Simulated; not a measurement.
input.yaml

```yaml
crystal:
  lattice:
    - [2.0235030291, 1.1682700185, 6.7757914593]
    - [-2.0235030291, 1.1682700185, 6.7757914593]
    - [0.0, -2.3365400371, 6.7757914593]
  atoms:
    - { symbol: K, position: [0.5, 0.5, 0.5] }
    - { symbol: Bi, position: [0.0, 0.0, 0.0] }
    - { symbol: S, position: [0.7473329016, 0.7473329016, 0.7473329016] }
    - { symbol: S, position: [0.2526670984, 0.2526670984, 0.2526670984] }
basis:
  ecutwfc: 420
kpoints:
  mp_grid: { grid: [9, 9, 9] }
hamiltonian:
  xc: pbesol
scf:
  occupations: { method: gaussian, width: 0.02 }
output:
  forces: true
  stress: true
  eigenvalues: true
```

Run as
```bash
dft run input.yaml --threads 1 --pin off --max-ram 1331MiB --backend cpu --events-out ev --progress --plain --runs-dir out
```

Level of theory: DFT PBEsol, scalar-relativistic, plane waves, PAW.

Abridged output (iterations and final results):

```
SCF iter   1: F=—  HF=-15530.842761 eV  |F-HF|=—  |Δ(HF+E_count)|=         —  Δρ=4.53e-3  dr2=3.54e-2  ethr=1.77e-3  ⟨swp⟩=8.0  Hψ=10196  notcnv=0
SCF iter   2: F=—  HF=-15530.833277 eV  |F-HF|=—  |Δ(HF+E_count)|=   9.48e-3  Δρ=2.35e-3  dr2=8.99e-3  ethr=9.83e-5  ⟨swp⟩=2.2  Hψ=3048  notcnv=0
SCF iter   3: F=—  HF=-15530.831109 eV  |F-HF|=—  |Δ(HF+E_count)|=   2.17e-3  Δρ=4.33e-4  dr2=2.05e-4  ethr=2.50e-5  ⟨swp⟩=2.0  Hψ=2739  notcnv=0
SCF iter   4: F=—  HF=-15530.831087 eV  |F-HF|=—  |Δ(HF+E_count)|=   2.21e-5  Δρ=1.39e-4  dr2=2.22e-5  ethr=5.69e-7  ⟨swp⟩=2.0  Hψ=3262  notcnv=0
SCF iter   5: F=—  HF=-15530.831076 eV  |F-HF|=—  |Δ(HF+E_count)|=   1.11e-5  Δρ=3.36e-5  dr2=1.19e-6  ethr=6.17e-8  ⟨swp⟩=3.0  Hψ=3315  notcnv=0
SCF iter   6: F=-15530.831076 eV  HF=-15530.831076 eV  |F-HF|=3.66e-8  |Δ(HF+E_count)|=   5.36e-7  Δρ=5.78e-6  dr2=4.04e-8  ethr=2.78e-10  ⟨swp⟩=6.6  Hψ=9599  notcnv=0
SCF 1 converged in 6 iterations: F = -15530.831076 eV  dr2 = 4.04e-8
SCF converged after 6 iterations
Free energy (F): -15530.831076 eV
Harris-Foulkes:  -15530.831076 eV  (|F-HF|=3.66e-8)
Internal energy: -15530.831076 eV  (E = F + TS)
E sigma→0 (E₀):  -15530.831076 eV
Fermi energy:    7.764131 eV
--- Per-component energies (eV) ---
  E_band       = -184.451949
  E_kinetic    = 771.919344
  E_local      = -2306.219564  (includes V_loc(G=0)·N_el)
  E_nonlocal   = 635.841104
  E_hartree    = 763.163703
  E_xc         = -478.819407
  E_vxc        = -486.059153  (∫ρ·V_xc dr)
  E_paw        = -12439.114891  (= ΣΔE_a)
  E_vpaw       = -326.264767  (= ΣTr[D̂ρ^β])
  E_aug_tail   = -0.000466  (compensation charges beyond the density's cutoff)
  E_ewald      = -2477.922436
  E_core_change = 0.321536  (= ΣΔE_core)
  E_smearing   =  0.000000  (= −TS)
--- Forces (eV/Å), atoms counted from 1 ---
  atom   1  K      0.00000000     0.00000000     0.00000000
  atom   2  Bi     0.00000000     0.00000000     0.00000000
  atom   3  S      0.00000000     0.00000000    -0.99753249
  atom   4  S      0.00000000     0.00000000     0.99753249
--- Stress (GPa, compression-positive) ---
        3.079990       0.000000       0.000000
        0.000000       3.079990       0.000000
        0.000000       0.000000       4.068262
  P = ⅓ Tr σ = 3.4094 GPa (34.094 kbar)
--- Band table (eV; the first three rows and the last of 85) ---
  k-point 0: bands = ["-21.1941", "-15.2780", "-15.2763", "-15.2763", "-15.2571", "-15.2571", "-6.2457", "-5.6230", "-4.7492", "-4.7492", "-3.5041", "-1.0793", "5.8616", "5.8616", "5.8971", "5.9904", "6.0490", "6.0490", "8.8052", "10.0414", "10.0414", "13.1784"]
  k-point 1: bands = ["-21.1909", "-15.2784", "-15.2747", "-15.2722", "-15.2598", "-15.2576", "-6.1635", "-5.5555", "-4.7681", "-4.7586", "-3.5336", "-1.1461", "4.8557", "5.4464", "5.5286", "6.1780", "6.2075", "6.7596", "9.1876", "9.7836", "10.1644", "13.1125"]
  k-point 2: bands = ["-21.1826", "-15.2835", "-15.2688", "-15.2647", "-15.2624", "-15.2585", "-5.9339", "-5.4136", "-4.7822", "-4.7615", "-3.5932", "-1.4331", "4.1132", "4.7554", "5.0646", "5.9820", "6.2677", "6.8565", "9.5205", "10.4173", "10.4430", "12.6310"]
  k-point 84: bands = ["-21.1908", "-15.2785", "-15.2748", "-15.2722", "-15.2598", "-15.2576", "-6.4171", "-4.9584", "-4.7587", "-4.5892", "-4.2464", "-0.8897", "5.0711", "5.2363", "5.5019", "5.8325", "6.2661", "6.9042", "9.1036", "9.9989", "10.1247", "12.7171"]
```

The run converged.

Spin–orbit coupling is left out, which can shift energies with elements as heavy as these.

Cost: the PBEsol single point behind this (4 atoms in its input) needed 24 s on one thread (processor not recorded). The program was a development build.
